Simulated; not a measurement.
# Perturbing K2CaC2O6

Base: a COD entry whose atoms were relaxed with PBE, the cell held.

```yaml
crystal:
  lattice:
    - [2.69110, 1.55371, 6.05200]
    - [-2.69110, 1.55371, 6.05200]
    - [0.00000, -3.10741, 6.05200]
  atoms:
    - { symbol: K, position: [0.20937, 0.20937, 0.20937] }
    - { symbol: K, position: [0.79063, 0.79063, 0.79063] }
    - { symbol: Ca, position: [0.00000, 0.00000, 0.00000] }
    - { symbol: C, position: [0.58785, 0.58785, 0.58785] }
    - { symbol: C, position: [0.41215, 0.41215, 0.41215] }
    - { symbol: O, position: [0.72626, 0.30938, 0.72626] }
    - { symbol: O, position: [0.72626, 0.72626, 0.30938] }
    - { symbol: O, position: [0.30938, 0.72626, 0.72626] }
    - { symbol: O, position: [0.27374, 0.69062, 0.27374] }
    - { symbol: O, position: [0.69062, 0.27374, 0.27374] }
    - { symbol: O, position: [0.27374, 0.27374, 0.69062] }
```

Sites (sets of like atoms) are named by element and the number of their first atom in this list.

The numbers come from a DFT calculation (PBE, plane waves and PAW, scalar-relativistic, 420 eV cutoff, Γ-centred 5×5×5 k-points, Fermi–Dirac smearing 0.02 eV).

Question: Variant: atom 1 (K) moved by 0.05 Å along (0.032, 0.038, 0.001) Å. What happens to the gradients (10²¹ V/m²)?

Answer: 

```json
{"site": "K1", "atoms": "1", "V_zz base": "2.20", "η base": "0.00", "V_zz variant": "2.22", "η variant": "0.12"}
{"site": "K2", "atoms": "2", "V_zz base": "2.20", "η base": "0.00", "V_zz variant": "2.20", "η variant": "0.05"}
{"site": "Ca", "atoms": "3", "V_zz base": "-0.15", "η base": "0.00", "V_zz variant": "-0.16", "η variant": "0.15"}
{"site": "C", "atoms": "4, 5", "V_zz base": "2.60", "η base": "0.00", "V_zz variant": "2.60", "η variant": "0.00"}
{"site": "O6", "atoms": "6, 9, 11", "V_zz base": "12.03", "η base": "0.98", "V_zz variant": "12.03", "η variant": "0.98"}
{"site": "O7", "atoms": "7", "V_zz base": "12.03", "η base": "0.98", "V_zz variant": "12.04", "η variant": "0.98"}
{"site": "O10", "atoms": "10", "V_zz base": "12.03", "η base": "0.98", "V_zz variant": "12.03", "η variant": "0.99"}
{"site": "O8", "atoms": "8", "V_zz base": "12.03", "η base": "0.98", "V_zz variant": "12.03", "η variant": "0.98"}
```

No V_zz moves by more than 0.02. In per cent, |V_zz| changes by 0 to +1 on K, 0 on C, 0 on O (all sites that start above 0.5). Where |V_zz| stays above 0.1, η moves most on Ca, from 0.00 to 0.15. The number of symmetry-distinct sites goes from 4 to 11.

Time and hardware: of two timed runs behind this (inputs of 11 atoms), the shorter took 17 s of wall time and the longer 27 s, on one thread of Intel Xeon 6975P-C (Granite Rapids). Launch command: `dft run input.yaml --threads 1 --pin off --max-ram 3072MiB --backend cpu --events-out ev --progress --plain --runs-dir out`. The hosts were shared, and the program was a development build.
